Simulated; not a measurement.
Crystal: Li3ClO.

```
Cl O Li
1.0
     3.90834    0.00000    0.00000
     0.00000    3.90834    0.00000
     0.00000    0.00000    3.90834
Cl O Li
1 1 3
Direct
  0.00000 0.00000 0.00000
  0.50000 0.50000 0.50000
  0.50000 0.50000 0.00000
  0.50000 0.00000 0.50000
  0.00000 0.50000 0.50000
```

The cell comes from a database or a generator and needn't be the stable form of this composition.

Base run:

- Program: an electronic-structure code
- Functional: r2SCAN
- Potentials or basis: all-electron LAPW, scalar-relativistic
- Cutoff: 265 eV
- Density cutoff: 1061 eV
- Basis error allowed: 0.002 eV/atom
- k mesh: 7 × 7 × 7
- Occupations: fermi-dirac, width 0.05 eV
- Spin: no spin polarisation

Its results: band gap on the k mesh 5.52 eV, indirect (least direct gap 5.71 eV); pressure -2.4 GPa.

Task: After a change of settings the same cell gave: band gap on the k mesh 4.60 eV, indirect (least direct gap 4.77 eV); pressure -5.4 GPa. Which change was it?
A. functional from r2SCAN to LDA
B. functional from r2SCAN to PBEsol; basis error allowed from 0.002 eV/atom to 0.001 eV/atom
C. functional from r2SCAN to PBEsol

Result: A.

r2SCAN gives the wider gap, since meta-GGAs in the generalised Kohn-Sham scheme recover part of the derivative discontinuity.

Not every run made on this cell is shown here.

Wall time of the runs with 5 atoms in the input: LDA band structure, 2.1 s; PBEsol single point, 2.1 s; PBEsol band structure, 2.2 s; r2SCAN band structure, 2.8 s. They ran on 4 threads of Intel Xeon 6975P-C (Granite Rapids) or Intel Xeon Platinum 8488C (Sapphire Rapids). This isn't a like-for-like benchmark. The hosts were shared, so the times are rough. The program was a development build.
